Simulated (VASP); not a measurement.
Crystal: CeBPt3.

```
Pt Ce B
1.0
     4.00433    0.00000    0.00000
     0.00000    4.00433    0.00000
     0.00000    0.00000    5.07547
Pt Ce B
3 1 1
Direct
  0.50000 0.00000 0.52090
  0.00000 0.50000 0.52090
  0.50000 0.50000 0.12010
  0.00000 0.00000 0.00000
  0.50000 0.50000 0.68000
```

Base run:

* Program: VASP 6.6.1
* Functional: PBE
* Potentials or basis: VASP PAW PBE potentials, release 64 (Pt, Ce, B)
* Cutoff: 520 eV
* k mesh: 7 × 7 × 5
* Occupations: gaussian, width 0.015 eV
* Spin: collinear spin, ferromagnetic start
* Starting moments: [0.0, 0.0, 0.0, 1.0, 0.0] μB

Its results: pressure 3.4 GPa; net moment 0.71 μB per cell; site moments Pt +0.01, +0.00; Ce +0.62; B +0.00 μB; largest force 1.638 eV/Å.

**Question.** The run is repeated on the same cell with these changes: functional from PBE to RPBE; occupations from gaussian, width 0.015 eV to fermi-dirac, width 0.05 eV. What comes out?

**Answer.** Pressure 6.8 GPa; net moment 0.73 μB per cell; site moments Pt +0.01, -0.00; Ce +0.64; B +0.00 μB; largest force 1.645 eV/Å.

Caveats: the magnetic or orbital state may not be the lowest; forces of over 1 eV/Å show positions far from the minimum, so gaps and moduli don't describe the material at rest (some runs); the PAW data sets were made with another functional, which shifts forces and pressure a little (some runs).

Wall times with 5 atoms in the input: PBE single point, 7.4 min on one MPI rank of Intel Xeon Platinum 8259CL (Skylake/Cascade Lake); RPBE band structure, 16 min on one MPI rank of Intel Xeon Platinum 8375C (Ice Lake). Launch command: `mpirun -np 1 vasp_std > vasp.out`. This isn't a like-for-like benchmark. The hosts were shared with other jobs, which can slow a run.
